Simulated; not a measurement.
## Relaxing SO2

Method: PBE, scalar-relativistic; no spin polarisation; PAW, 420 eV, Γ-centred 6×6×6 mesh, 0.05 eV Gaussian smearing; PAW files: the program's generated set soft_2.

The chain of runs began from a measured cell (COD), expanded in volume. The relaxation kept the space group but changed the cell's proportions, one axis by 3 % at equal volume, so the results may not describe the measured structure. The database's entry of this formula in the relaxed cell's space group, Aea2, has axes of 5.940 × 6.070 × 6.140 Å and 18.45 Å³/atom (1952), the relaxed one 6.227 × 6.453 × 6.727 Å and 22.52.

The start:

```xyz
6
Lattice="6.0902 0.0000 0.0000 0.0000 2.9799 3.0802 0.0000 -2.9799 3.0802" Properties=species:S:1:pos:R:3 pbc="T T T"
S     0.0000    0.0000    0.0000
S     3.0451    0.0000    3.0802
O     0.8526   -2.0859    3.8071
O     5.2375    2.0859    3.8071
O     2.1925    0.8940    3.8071
O     3.8977   -0.8940    3.8071
```

The runs in order:

```
run  level  k-mesh                    kind  V (Å³/atom)  P (GPa)  E − E(final) (meV/atom)  gap on the mesh (eV)
  1    PBE   6×8×8  cell and atoms relaxed        22.52      0.0                      0.0                  2.97
  2    PBE   6×6×6  cell and atoms relaxed        22.52      0.0                      0.0                  2.97
```

The final structure (symmetry read at 0.01 Å). It takes space group Aea2 (No. 41, orthorhombic). The conventional cell has a = 6.453 Å, b = 6.227 Å, c = 6.727 Å, α = 90.00°, β = 90.00°, γ = 90.00°. S (site symmetry 2) is surrounded by 2 O at 1.46 Å. Around O (site symmetry 1) lie 1 S at 1.46 Å. (Shells end 15 % past the nearest neighbour.)

```
atom  site  symmetry       x       y       z
   S    4a       ..2  0.0000  0.5000  0.5039
   O    8b         1  0.1314  0.1464  0.1161
```

- At the final geometry the gap, band path included, is 2.97 eV.
- The equation of state gives B0 = 2.7 GPa.
- Against the elements' standard states, run alike and uncorrected, the formation energy is -1.03 eV/atom.
- The runs in the table took roughly 8 core-minutes.

**What lies behind the numbers.**

Within 0.6 eV of the edges the projected states are 73 % O 2p at the top of the valence band and 53 % S 3p at the bottom of the conduction band. 

Semilocal functionals underestimate band gaps, commonly by a third or more. The equation of state has an unusual shape (B0′ outside 2.8 to 7.5), so B0 is less sure. The structure is built of weakly bound units, and this functional has no dispersion term, so their spacing and all that hangs on it (volume, the soft elastic constants, low modes, dielectric constants) are poorly given.
